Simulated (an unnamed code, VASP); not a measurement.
## Cross-check of BN between VASP and the unnamed code

Wanted: the spread between two codes on one cell, functional and k mesh. The cell is taken from a series of runs on this material, whose earlier steps may have relaxed, scaled, displaced or heated it; both programs get it as it stands.

Calculated with the unnamed code; plane waves, with VASP 6.6.1 beside it; PBEsol.

## Step 1: Starting point

It takes space group P6_3mc (No. 186, hexagonal). The conventional cell has a = 2.536 Å, b = 2.536 Å, c = 4.199 Å, α = 90.00°, β = 90.00°, γ = 120.00°. Nearest to N lie 4 B at 1.56 to 1.57 Å. B has 4 N at 1.56 to 1.57 Å nearest. Farther neighbours and most contacts between anions are not listed.

Coordinates:

```xyz
4
Lattice="2.5360 0.0000 0.0000 -1.2680 2.1962 0.0000 0.0000 0.0000 4.1990" Properties=species:S:1:pos:R:3 pbc="T T T"
N     0.0000    1.4642    3.6741
N     1.2680    0.7321    1.5746
B     0.0000    1.4642    2.0995
B     1.2680    0.7321    0.0000
```

## Step 2: VASP: single point, PBEsol

With cell and atoms fixed, the geometry can't cause a difference; cores, projectors, grids and the points listed under the comparison can.

Lines of VASP's logs that name or quote its potential files are left out.

Contents of INCAR:

```
SYSTEM = BN
PREC = Accurate
ENCUT = 600
EDIFF = 1E-06
NELM = 120
ISMEAR = -1
SIGMA = 0.02
LREAL = .FALSE.
ALGO = Normal
GGA = PS
NBANDS = 14
LORBIT = 11
LWAVE = .FALSE.
LCHARG = .FALSE.
ISIF = 2
LASPH = .TRUE.
GGA_COMPAT = .FALSE.
EFERMI = MIDGAP
```

Contents of POSCAR:

```
BN
1.0
    2.5360000000      0.0000000000      0.0000000000
   -1.2680000000      2.1962404240      0.0000000000
    0.0000000000      0.0000000000      4.1990000000
N B
2 2
Direct
    0.3333333334      0.6666666668      0.8750000000
    0.6666666668      0.3333333334      0.3750000000
    0.3333333334      0.6666666668      0.5000000000
    0.6666666668      0.3333333334      0.0000000000
```

Contents of KPOINTS:

```
Automatic mesh
0
Gamma
11 11 6
0 0 0
```

PAW data sets: N and B (PBE family, release 64).

Command:

```sh
mpirun -np 1 vasp_std
```

Numbers of over 12 decimals in the logs are rounded to 6 here.

Output:

```text
[banner, memory and clock lines left out]
running    1 mpi-ranks, on    1 nodes
 distrk:  each k-point on    1 cores,    1 groups
 distr:  one band on    1 cores,    1 groups

 POSCAR found type information on POSCAR N B
 POSCAR found :  2 types and       4 ions
|                                                                             |
|               ----> ADVICE to this user running VASP <----                  |
|                                                                             |
|     You enforced a specific xc type in the INCAR file but a different       |
|     [... a line on the potential file left out ...]
|     I HOPE YOU KNOW WHAT YOU ARE DOING!                                     |
|                                                                             |

 LDA part: xc-table for (Slater+PW92), standard interpolation
 POSCAR, INCAR and KPOINTS ok, starting setup
 FFT: planning ... GRIDC
 FFT: planning ... GRID_SOFT
 FFT: planning ... GRID
 WAVECAR not read
 entering main loop
       N       E                     dE             d eps       ncg     rms          rms(c)
DAV:   1     0.511063497456E+02    0.51106E+02   -0.91926E+03  1800   0.124E+03
DAV:   2    -0.355606956312E+02   -0.86667E+02   -0.80506E+02  2490   0.286E+02
DAV:   3    -0.385546968425E+02   -0.29940E+01   -0.29798E+01  2542   0.500E+01
DAV:   4    -0.385686658534E+02   -0.13969E-01   -0.13968E-01  1858   0.365E+00
DAV:   5    -0.385687625875E+02   -0.96734E-04   -0.96730E-04  2488   0.271E-01    0.933E+00
DAV:   6    -0.368427283015E+02    0.17260E+01   -0.32688E+00  2296   0.155E+01    0.451E+00
DAV:   7    -0.366742664956E+02    0.16846E+00   -0.26768E-01  2092   0.464E+00    0.268E+00
DAV:   8    -0.366330280386E+02    0.41238E-01   -0.60882E-02  2038   0.203E+00    0.242E-01
DAV:   9    -0.366318027377E+02    0.12253E-02   -0.26000E-03  2368   0.564E-01    0.124E-01
DAV:  10    -0.366318843953E+02   -0.81658E-04   -0.22534E-04  2116   0.136E-01    0.226E-02
DAV:  11    -0.366318827087E+02    0.16866E-05   -0.32637E-05  2350   0.518E-02    0.108E-02
DAV:  12    -0.366318833097E+02   -0.60104E-06   -0.32396E-06  2230   0.177E-02
   1 F= -.36631883E+02 E0= -.36631883E+02  d E =0.000000E+00
```

OUTCAR, selected parts (step 2):

```text
ion  position               nearest neighbor table
   1  0.333  0.667  0.875-   4 1.56   4 1.56   4 1.56   3 1.57
   2  0.667  0.333  0.375-   3 1.56   3 1.56   3 1.56   4 1.57
   3  0.333  0.667  0.500-   2 1.56   2 1.56   2 1.56   1 1.57
   4  0.667  0.333  0.000-   1 1.56   1 1.56   1 1.56   2 1.57

  LATTYP: Found a hexagonal cell.
 ALAT       =     2.5360000000
 C/A-ratio  =     1.6557570978

 Subroutine GETGRP returns: Found 12 space group operations
 (whereof  6 operations were pure point group operations)

The static configuration has the point symmetry C_3v.
 The point group associated with its full space group is C_6v.

 Found     64 irreducible k-points:

   k-points           NKPTS =     64   k-points in BZ     NKDIM =     64   number of bands    NBANDS=     14

   dimension x,y,z NGX =    20 NGY =   20 NGZ =   36
   dimension x,y,z NGXF=    40 NGYF=   40 NGZF=   72

   ENCUT  =  600.0 eV  44.10 Ry    6.64 a.u.   5.07  5.07  8.39*2*pi/ulx,y,z

   NELECT =      16.0000    total number of electrons

 k-points in reciprocal lattice and weights: Automatic mesh
   0.00000000  0.00000000  0.00000000       0.001
   0.09090909  0.00000000  0.00000000       0.008
   0.18181818 -0.00000000  0.00000000       0.008
   0.27272727  0.00000000  0.00000000       0.008
   0.36363636  0.00000000  0.00000000       0.008
   0.45454545  0.00000000  0.00000000       0.008
   0.09090909  0.09090909  0.00000000       0.008
   0.18181818  0.09090909  0.00000000       0.017
   0.27272727  0.09090909  0.00000000       0.017
[...]
0.27272727  0.27272727  0.50000000       0.008
   0.36363636  0.27272727  0.50000000       0.008

 average (electrostatic) potential at core
       1 -60.2707       2 -60.2707       3 -24.3573       4 -24.3573

 E-fermi :  10.2134

 k-point     1 :       0.0000    0.0000    0.0000
  band No.  band energies     occupation
    ...
      4       5.4954      2.00000
      5       5.4954      2.00000
      6       7.3884      2.00000
      7       7.6413      2.00000
      8       7.6413      2.00000
      9      16.0154      0.00000
     10      16.0154      0.00000
     11      16.1959      0.00000
     12      17.2749      0.00000
     13      18.5183      0.00000
    ...

 k-point     2 :       0.0909    0.0000    0.0000
  band No.  band energies     occupation
    ...
      4       4.6694      2.00000
      5       5.1547      2.00000
      6       6.9605      2.00000
      7       7.2086      2.00000
      8       7.4498      2.00000
      9      15.7108      0.00000
     10      16.3826      0.00000
     11      16.4993      0.00000
     12      17.8462      0.00000
     13      19.0775      0.00000
    ...

 k-point     3 :       0.1818   -0.0000    0.0000
  band No.  band energies     occupation
    ...
      4       2.7458      2.00000
      5       4.3869      2.00000
      6       5.3240      2.00000
      7       6.6655      2.00000
      8       6.9394      2.00000
      9      15.2384      0.00000
     10      16.9041      0.00000
     11      17.2091      0.00000
     12      18.6426      0.00000
     13      19.6972      0.00000
    ...

  Total        0.3856145      0.3856145      0.2295504      0.0000000      0.0000000      0.0000000
  in kB       26.4173330     26.4173330     15.7258289      0.0000000      0.0000000      0.0000000
  external PRESSURE =      22.8534983 kB  Pullay stress =       0.0000000 kB

  energy-cutoff  :      600.00
  volume of cell :       23.39
      direct lattice vectors                 reciprocal lattice vectors
     2.536000000  0.000000000  0.000000000     0.394321767  0.227661778  0.000000000
    -1.268000000  2.196240424  0.000000000     0.000000000  0.455323556  0.000000000
     0.000000000  0.000000000  4.199000000     0.000000000  0.000000000  0.238151941

 POSITION                                       TOTAL-FORCE (eV/Angst)
 -----------------------------------------------------------------------------------
      0.00000      1.46416      3.67413        -0.000000      0.000000     -0.062526
      1.26800      0.73208      1.57462         0.000000      0.000000     -0.062526
      0.00000      1.46416      2.09950         0.000000      0.000000      0.062526
      1.26800      0.73208      0.00000        -0.000000      0.000000      0.062526
 -----------------------------------------------------------------------------------
    total drift:                               -0.000000     -0.000000     -0.000567

  FREE ENERGIE OF THE ION-ELECTRON SYSTEM (eV)
  ---------------------------------------------------
  free  energy   TOTEN  =       -36.6318833097 eV

  energy  without entropy=      -36.6318833097  energy(sigma->0) =      -36.63188331

 total charge
# of ion       s       p       d       tot
------------------------------------------
    1        1.207   2.754   0.000   3.961
    2        1.207   2.754   0.000   3.961
    3        0.679   1.373   0.000   2.051
    4        0.679   1.373   0.000   2.051
--------------------------------------------------
tot          3.771   8.253   0.000  12.024

[... 3 further parts left out ...]
```

The run ends at a pressure of 2.29 GPa, with forces up to 0.063 eV/Å.

## Step 3: unnamed code: single point, PBEsol

The unnamed code runs on its default PAW (the set named soft_2) files.

The same cell, functional, mesh and smearing now go to the unnamed code, which takes its cutoff from its data sets.

Contents of input.yaml:

```yaml
crystal:
  lattice:
    - [2.536, 0.0, 0.0]
    - [-1.268, 2.196240424, 0.0]
    - [0.0, 0.0, 4.199]
  atoms:
    - { symbol: "N", position: [0.3333333333, 0.6666666667, 0.875] }
    - { symbol: "N", position: [0.6666666667, 0.3333333333, 0.375] }
    - { symbol: B, position: [0.3333333333, 0.6666666667, 0.5] }
    - { symbol: B, position: [0.6666666667, 0.3333333333, 0.0] }
kpoints:
  mp_grid: { grid: [11, 11, 6] }
scf:
  occupations: { method: fermi_dirac, width: 0.02 }
hamiltonian:
  xc: pbesol
output:
  forces: true
  stress: true
  efg: { quadrupole_moments_barn: { "N": 0.02044, B: 0.04059 } }
```

Command:

```sh
dft run input.yaml --threads 4 --pin off --max-ram 8192MiB --backend cpu --events-out ev --progress --plain --runs-dir out
```

Output:

```text
Engine: dft, aarch64-unknown-linux-gnu
Pseudopotentials: kind: paw
Pseudopotential: N, paw, valence charge 5, recommended cutoff 420 eV (normal), N.paw
Pseudopotential: B, paw, valence charge 3, recommended cutoff 420 eV (normal), B.paw
Functional definition: PBEsol
  exchange = pbesol_x
  correlation = pbesol_c
Crystal: 4 atoms, lattice volume = 23.387 Å³
Basis set: ecut = 420 eV, 465 PW (Γ), exchange–correlation on 36×36×60 points (8 copies of the dense FFT grid, shifted against one another)
Bands: 12, of which v1, the nominal top of the filled ones, is band 8 counted from 1 (7 counted from 0)
Symmetry: 12 space group operations
Space group: P63mc (ITA 186), of the structure as read, at distance tolerance 2.9e-5 Å
k-points: 64 of 726 (time reversal used)
Non-local potential: N, projectors of the file, l = 0: 2, l = 1: 2, l = 2: 1
Non-local potential: B, projectors of the file, l = 0: 2, l = 1: 2, l = 2: 1
PAW form: soft (Blöchl's): semilocal exchange-correlation on the pseudo side does not see the compensation charge
PAW frozen core: N, regenerated for the run's functional, and the local potential with it (the file was generated under x = pbe(κ = 0.804, μ = 0.219515), c = pbe(β = 0.066725))
PAW frozen core: B, regenerated for the run's functional, and the local potential with it (the file was generated under x = pbe(κ = 0.804, μ = 0.219515), c = pbe(β = 0.066725))
PAW one-centre angular grid: N, 110 points (default); XC on 64 Gauss nodes
PAW one-centre angular grid: B, 110 points (default); XC on 64 Gauss nodes
Initial density: superposition of atomic densities (neutral atoms: chi_scale 0, normalization atom), corrected by the library's trained network
Initial wavefunctions: pseudopotential atomic-orbital guess
Functional: x = pbesol(κ = 0.804, μ = 0.123457), c = pbesol(β = 0.046)
SCF iter   1: F=—  HF=-1067.612538 eV  |F-HF|=—  |Δ(HF+E_count)|=         —  Δρ=1.17e-2  dr2=2.46e-2  ethr=1.77e-3  ⟨swp⟩=5.3  Hψ=4320  notcnv=0
preconditioner: auto → none  [insulator: Δε(μ)=5.052 eV  Ē_g=17.626 eV  σ=0.020 eV  W_gap=1.00  n_scr=2 (ndim 8)  ℏωp=30.7 eV  f_vac=0.000  D(μ)=0.00/eV (n_scr^D=0)  ε∞_Penn≈4.0]
SCF iter   2: F=—  HF=-1067.604901 eV  |F-HF|=—  |Δ(HF+E_count)|=   7.64e-3  Δρ=3.22e-3  dr2=1.77e-3  ethr=1.53e-4  ⟨swp⟩=2.8  Hψ=1976  notcnv=0
SCF iter   3: F=—  HF=-1067.604397 eV  |F-HF|=—  |Δ(HF+E_count)|=   5.03e-4  Δρ=9.90e-4  dr2=1.45e-4  ethr=1.10e-5  ⟨swp⟩=2.0  Hψ=1409  notcnv=0
SCF iter   4: F=—  HF=-1067.604378 eV  |F-HF|=—  |Δ(HF+E_count)|=   1.94e-5  Δρ=1.22e-4  dr2=1.06e-6  ethr=9.05e-7  ⟨swp⟩=2.4  Hψ=1285  notcnv=0
SCF iter   5: F=—  HF=-1067.604384 eV  |F-HF|=—  |Δ(HF+E_count)|=   6.49e-6  Δρ=7.58e-6  dr2=6.78e-9  ethr=6.63e-9  ⟨swp⟩=2.6  Hψ=1291  notcnv=0
SCF iter   6: F=-1067.604384 eV  HF=-1067.604384 eV  |F-HF|=4.80e-11  |Δ(HF+E_count)|=   2.84e-9  Δρ=1.01e-6  dr2=9.45e-11  ethr=4.24e-11  ⟨swp⟩=1.3  Hψ=2442  notcnv=0
SCF 1 converged in 6 iterations: F = -1067.604384 eV  dr2 = 9.45e-11
  greatest PAW one-centre occupation: 0.786 electrons in one spin orbital (limit 2), on the N atom at site 1 (counted from 0), in its partial waves of l = 0
SCF converged after 6 iterations
Free energy (F): -1067.604384 eV
Harris-Foulkes:  -1067.604384 eV  (|F-HF|=4.80e-11)
Internal energy: -1067.604384 eV  (E = F + TS)
E sigma→0 (E₀):  -1067.604384 eV
Fermi energy:    14.020032 eV
--- Per-component energies (eV) ---
  E_band       = 53.617398
  E_kinetic    = 371.300227
  E_local      = -348.696694  (includes V_loc(G=0)·N_el)
  E_nonlocal   = 113.641607
  E_hartree    = 97.238439
  E_xc         = -185.706627
  E_vxc        = -231.853028  (∫ρ·V_xc dr)
  E_paw        = -397.210782  (= ΣΔE_a)
  E_vpaw       = -45.251693  (= ΣTr[D̂ρ^β])
  E_aug_tail   = 0.000198  (compensation charges beyond the density's cutoff)
  E_ewald      = -718.256371
  E_core_change = 0.085620  (= ΣΔE_core)
  E_smearing   = -0.000000  (= −TS)
  E_closure    = -0.000000  (closes the sum)
  Σ components = -1067.604384   (vs F -1067.604384, Δ=0.00e0)
--- Forces (eV/Å), atoms counted from 1 ---
  atom   1  N     -0.00000000     0.00000000    -0.05903884
  atom   2  N     -0.00000000    -0.00000000    -0.05903884
  atom   3  B      0.00000000    -0.00000000     0.05903626
  atom   4  B     -0.00000000     0.00000000     0.05903626
  max |Σ_I F_I| component: 5.16e-6 eV/Å
--- Stress (GPa, compression-positive) ---
        2.285708      -0.000000       0.000000
        0.000000       2.285708       0.000000
        0.000000       0.000000       1.292661
  P = ⅓ Tr σ = 1.9547 GPa (19.547 kbar)
--- PAW observables at the nuclei: V_zz in 10²¹ V/m², potentials from the cell's mean, atoms counted from 1 ---
  atom   1  N  V_zz =    +0.465486   η = 0.0000   by run symmetry: allowed   C_q = +0.2301 MHz
            electrostatic potential = -517.757834 V   contact ρ = none
  atom   2  N  V_zz =    +0.465486   η = 0.0000   by run symmetry: allowed   C_q = +0.2301 MHz
            electrostatic potential = -517.757834 V   contact ρ = none
  atom   3  B  V_zz =    +0.091948   η = 0.0000   by run symmetry: allowed   C_q = +0.0902 MHz
            electrostatic potential = -327.791099 V   contact ρ = none
  atom   4  B  V_zz =    +0.091948   η = 0.0000   by run symmetry: allowed   C_q = +0.0902 MHz
            electrostatic potential = -327.791099 V   contact ρ = none
```

The job ended after 0.58 s (4 threads of Arm Neoverse V2, shared host; peak memory 0.3 GiB).

The run ends at a pressure of 1.95 GPa, with forces up to 0.059 eV/Å.

## Step 4: Differences

Known differences besides the potentials themselves: the cutoff is 420 eV in the unnamed code and 600 eV in VASP; the unnamed code makes its cores anew for this functional, VASP keeps those of its PBE data sets. Total energies have different zeros and are not compared.

Compared:

| quantity | unnamed code | VASP | difference |
| --- | --- | --- | --- |
| pressure (GPa) | 1.95 | 2.29 | -0.33 |
| gap on the k mesh (eV) | 5.163 | 5.144 | +0.019 |

Forces (eV/Å; atoms numbered as in POSCAR):

| atom | unnamed code x, y, z | VASP x, y, z |
| --- | --- | --- |
| N1 | 0.000, 0.000, -0.059 | 0.000, 0.000, -0.063 |
| N2 | 0.000, 0.000, -0.059 | 0.000, 0.000, -0.063 |
| B3 | 0.000, 0.000, 0.059 | 0.000, 0.000, 0.063 |
| B4 | 0.000, 0.000, 0.059 | 0.000, 0.000, 0.063 |

The forces differ by 2.0 meV/Å r.m.s., which is 5.6 % of the r.m.s. force of 0.036 eV/Å (both taken over all components). A gap on the mesh is an upper bound, since the band edges may lie between its points.

## Step 5: Results

```
r.m.s. force difference (single point, PBEsol) : 2.0 meV/Å
```

**Reading.** The r.m.s. force difference is 2.0 meV/Å (single point, PBEsol), within the 12 meV/Å picked in this series as the mark of a large difference. 1 further pair of this series is not shown here. Such differences can come from data sets, numerical settings and the points named under the comparisons, not from the functional's error against experiment.

[Lines on the potential files, build, host, timing and source positions are cut from VASP's logs without a mark.]

[Logs are printed without paths, hosts, clocks, repeated set-up lines and the standing remarks that a program may print on its own settings, such as how far it seeks lower states.]

[Hosts, paths, dates, database ids (printed as entryN), source tags and the programs' standing remarks are cut or masked in the printed files.]

[VASP runs that did not converge can be left out without a line of their own.]
